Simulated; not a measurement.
## Molecular dynamics of GdSF

Level of theory: DFT, PBE, scalar-relativistic, collinear spin; plane waves to 420 eV with PAW datasets, Γ-centred 2×4×2 mesh, 0.05 eV Gaussian smearing. The datasets are the program's generated set soft_2.

The chain of runs began from a cell as deposited in COD, expanded in volume.

A 2×1×1 supercell of the relaxed crystal (12 atoms) starts from its ideal positions with Maxwell–Boltzmann velocities for 600 K; NVE (no thermostat), time step 2.0 fs.

```xyz
12
Lattice="7.700 0.000 0.000 0.000 3.850 0.000 0.000 0.000 6.916" Properties=species:S:1:pos:R:3 pbc="T T T"
Gd    1.925    3.850    1.593
Gd    3.850    1.925    5.324
S     1.925    3.850    4.457
S     3.850    1.925    2.459
F     0.000    0.000    0.000
F     1.925    1.925    0.000
Gd    5.775    3.850    1.593
Gd    7.700    1.925    5.324
S     5.775    3.850    4.457
S     7.700    1.925    2.459
F     3.850    0.000    0.000
F     5.775    1.925    0.000
```

Starting moments (μB, in the order of the atoms): 7.54, 7.54, 0.0, 0.0, 0.0, 0.0, 7.54, 7.54, 0.0, 0.0, 0.0, 0.0.

How do temperature, potential energy and pressure develop over the first steps?

Kinetic energy flows into the lattice: the temperature goes from 600 K to a minimum of 154 K at 38 fs and stands at 334 K after 80 fs, with the potential energy 32 meV/atom over the start. All atoms start at the bottom of their wells, so equipartition hands about half of the kinetic energy to the potential: the mean over the second half of the steps is 291 K against 300 K for an even split. The run is far too short for thermal averages. The temperature counts 3N − 3 degrees of freedom, and the pressure holds the kinetic part.

| t (fs) | T (K) | E_pot − E_pot(0) (meV/atom) | P (GPa) | rms shift (Å) | drift of the conserved energy (meV/atom) |
| --- | --- | --- | --- | --- | --- |
| 0.0 | 600 | 0.0 | 0.51 | 0.000 | 0.00 |
| 2.0 | 597 | 0.4 | 0.51 | 0.011 | 0.00 |
| 4.0 | 588 | 1.5 | 0.53 | 0.023 | 0.00 |
| 6.0 | 572 | 3.3 | 0.56 | 0.034 | 0.00 |
| 8.0 | 551 | 5.8 | 0.61 | 0.044 | 0.01 |
| 10.0 | 525 | 8.9 | 0.67 | 0.055 | 0.01 |
| 12.0 | 495 | 12.5 | 0.74 | 0.065 | 0.02 |
| 14.0 | 460 | 16.6 | 0.83 | 0.075 | 0.03 |
| 16.0 | 424 | 20.9 | 0.92 | 0.084 | 0.03 |
| 18.0 | 385 | 25.5 | 1.01 | 0.092 | 0.04 |
| 20.0 | 347 | 30.0 | 1.11 | 0.100 | 0.05 |
| 22.0 | 309 | 34.5 | 1.21 | 0.108 | 0.06 |
| 24.0 | 274 | 38.7 | 1.30 | 0.114 | 0.07 |
| 26.0 | 242 | 42.5 | 1.39 | 0.120 | 0.08 |
| 28.0 | 214 | 45.9 | 1.47 | 0.125 | 0.08 |
| 30.0 | 190 | 48.6 | 1.54 | 0.129 | 0.09 |
| 32.0 | 172 | 50.7 | 1.59 | 0.132 | 0.09 |
| 34.0 | 160 | 52.2 | 1.64 | 0.134 | 0.09 |
| 36.0 | 154 | 52.9 | 1.67 | 0.136 | 0.09 |
| 38.0 | 154 | 53.0 | 1.69 | 0.137 | 0.09 |
| 40.0 | 159 | 52.4 | 1.69 | 0.137 | 0.08 |
| 42.0 | 168 | 51.3 | 1.69 | 0.137 | 0.08 |
| 44.0 | 182 | 49.7 | 1.67 | 0.135 | 0.07 |
| 46.0 | 198 | 47.7 | 1.65 | 0.134 | 0.06 |
| 48.0 | 217 | 45.5 | 1.63 | 0.132 | 0.06 |
| 50.0 | 237 | 43.1 | 1.60 | 0.130 | 0.05 |
| 52.0 | 257 | 40.7 | 1.57 | 0.127 | 0.04 |
| 54.0 | 276 | 38.4 | 1.54 | 0.124 | 0.04 |
| 56.0 | 295 | 36.2 | 1.51 | 0.122 | 0.04 |
| 58.0 | 311 | 34.2 | 1.49 | 0.119 | 0.03 |
| 60.0 | 326 | 32.5 | 1.47 | 0.117 | 0.03 |
| 62.0 | 338 | 31.1 | 1.46 | 0.115 | 0.03 |
| 64.0 | 347 | 30.1 | 1.45 | 0.113 | 0.03 |
| 66.0 | 353 | 29.3 | 1.45 | 0.112 | 0.03 |
| 68.0 | 357 | 28.9 | 1.46 | 0.111 | 0.03 |
| 70.0 | 358 | 28.7 | 1.47 | 0.111 | 0.04 |
| 72.0 | 357 | 28.8 | 1.48 | 0.112 | 0.04 |
| 74.0 | 354 | 29.2 | 1.50 | 0.113 | 0.04 |
| 76.0 | 349 | 29.8 | 1.52 | 0.114 | 0.04 |
| 78.0 | 342 | 30.6 | 1.54 | 0.116 | 0.04 |
| 80.0 | 334 | 31.5 | 1.56 | 0.118 | 0.05 |

At t = 46.0 fs the atoms stand as follows. Give the forces (eV/Å).
```xyz
12
Lattice="7.700 0.000 0.000 0.000 3.850 0.000 0.000 0.000 6.916" Properties=species:S:1:pos:R:3 pbc="T T T"
Gd    1.802    3.824    1.566
Gd    3.923    1.945    5.457
S     1.950    3.955    4.466
S     3.780    1.921    2.498
F    -0.040    0.119   -0.174
F     1.945    1.930   -0.003
Gd    5.741    3.742    1.571
Gd    7.800    1.969    5.315
S     5.729    3.801    4.308
S     7.689    2.095    2.320
F     3.860    0.001    0.002
F     5.821    1.997   -0.053
```

```tsv
atom	Fx	Fy	Fz
Gd1	1.29	0.66	0.24
Gd2	-0.21	-0.05	-1.23
S3	0.00	-0.39	-0.14
S4	0.10	0.01	-0.40
F5	0.12	-0.39	0.55
F6	-0.08	0.17	-0.03
Gd7	-0.76	0.85	0.12
Gd8	-0.64	0.26	-0.73
S9	0.35	0.35	0.89
S10	-0.10	-1.26	0.67
F11	0.07	0.07	0.03
F12	-0.14	-0.28	0.03
```

These numbers lack spin–orbit coupling.

Time and hardware: the run behind this (12 atoms in its input) took 7.1 min on 8 threads (processor not recorded). Command: `dft run input.yaml --threads 8 --pin off --max-ram 12288MiB --backend cpu --events-out ev --progress --plain --runs-dir out`. The program was a development build.
